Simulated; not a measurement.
## How much do the gradients of K2Si3SnO9 depend on the method?

Cell: a computed structure from the Materials Project (it need not be an observed phase), taken as it stands.

Space group P6_3/m (No. 176); a = 6.9685, c = 10.1707 Å, γ = 120.00°.

| site | Wyckoff | site symmetry | x | y | z |
| --- | --- | --- | --- | --- | --- |
| K | 4f | 3.. | 0.6667 | 0.3333 | 0.5568 |
| Si | 6h | m.. | 0.7459 | 0.1287 | 0.2500 |
| Sn | 2b | -3.. | 0.0000 | 0.0000 | 0.5000 |
| O13 | 12i | 1 | 0.2367 | 0.9812 | 0.8864 |
| O25 | 6h | m.. | 0.0861 | 0.5987 | 0.7500 |

One atom of each set is listed.

First run. The numbers come from a DFT calculation (PBE, plane waves and PAW, scalar-relativistic, 420 eV cutoff, Γ-centred 4×4×3 k-points, Fermi–Dirac smearing 0.02 eV).

| site | V_zz (10²¹ V/m²) | η |
| --- | --- | --- |
| K | 2.74 | 0.00 |
| Si | 3.18 | 0.84 |
| Sn | -2.11 | 0.00 |
| O13 | 8.29 | 0.38 |
| O25 | 8.28 | 0.40 |

Second run. The same atoms and settings, except that the functional is r2SCAN and the cutoff is 500 eV.

(1) What does the second run give?

Results:

(1) 

```csv
site,V_zz,η,change of V_zz
K,2.93,0.00,+0.19
Si,3.19,0.86,+0.01
Sn,-1.85,0.00,+0.26
O13,8.08,0.38,-0.21
O25,8.16,0.41,-0.12
```

The largest change of V_zz is on Sn, from -2.11 to -1.85. In per cent, |V_zz| changes by +7 on K, 0 on Si, -12 on Sn, -2 to -1 on O (all sites that start above 0.5). Isomer shifts (Sn against SnO₂, from the density at the nucleus and a line fitted to measured compounds for each functional; the lines scatter by about 0.1 mm/s, so smaller changes between functionals mean little): Sn -0.23 → -0.22 mm/s.

Without spin–orbit coupling (the program notes it for Sn) the gradients can shift by some per cent, and by up to a factor of two, as the program warns.
For the second run: At this cell the r2SCAN pressure is -5 GPa, so with r2SCAN the cell would shrink if it were relaxed. The entry's cell may itself be off. The largest force is 0.4 eV/Å, so the atoms aren't at the calculated equilibrium and relaxing them would move these values. With these PAW files V_zz is typically within 2 to 3 % of all-electron values, but misses above 10 % occur on Sn.

Timing: of two timed runs behind this (inputs of 30 atoms), the shorter took 47 s of wall time and the longer 57 s, on one thread of AMD EPYC 7R13 (Zen 3). Launch command: `dft run input.yaml --threads 1 --pin off --max-ram 2560MiB --backend cpu --events-out ev --progress --plain --runs-dir out`. The hosts were shared with other jobs. The program was a development build.
